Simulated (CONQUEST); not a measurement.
TlBr:

```
Tl Br
1.0
     3.98000    0.00000    0.00000
     0.00000    3.98000    0.00000
     0.00000    0.00000    3.98000
Tl Br
1 1
Direct
  0.00000 0.00000 0.00000
  0.50000 0.50000 0.50000
```

Base run:

| Quantity | Value |
| --- | --- |
| Program | CONQUEST 1.3 |
| Functional | PBE |
| Potentials or basis | PseudoDojo NC PBE, SZP, grid cutoff 120 Ha |
| k mesh | 5 × 5 × 5 |
| Occupations | fermi-dirac, width 0.05 eV |
| Spin | no spin polarisation |

Its results: band gap on the k mesh 2.83 eV, indirect (least direct gap 2.86 eV); pressure 1.4 GPa.

The run is repeated on the same cell with these changes: k mesh from 5 × 5 × 5 to 6 × 6 × 6. What comes out?

Band gap on the k mesh 2.11 eV, direct; pressure 1.4 GPa.

Caveats: the atomic basis is small; spin-orbit coupling is left out, which as a rule narrows the gap of such compounds by several tenths of an eV; the basis of atomic orbitals isn't converged, which shifts pressures, moduli and gaps; an odd mesh through Γ misses points on the zone boundary, where band edges often lie (some runs).

Cost: of two timed runs behind this (PBE single point), the shorter took 14 s of wall time and the longer 17 s, on one thread of Intel Xeon Platinum 8488C (Sapphire Rapids). Launch command: `OMP_NUM_THREADS=1 Conquest`. The hosts were shared with other jobs, which can slow a run.
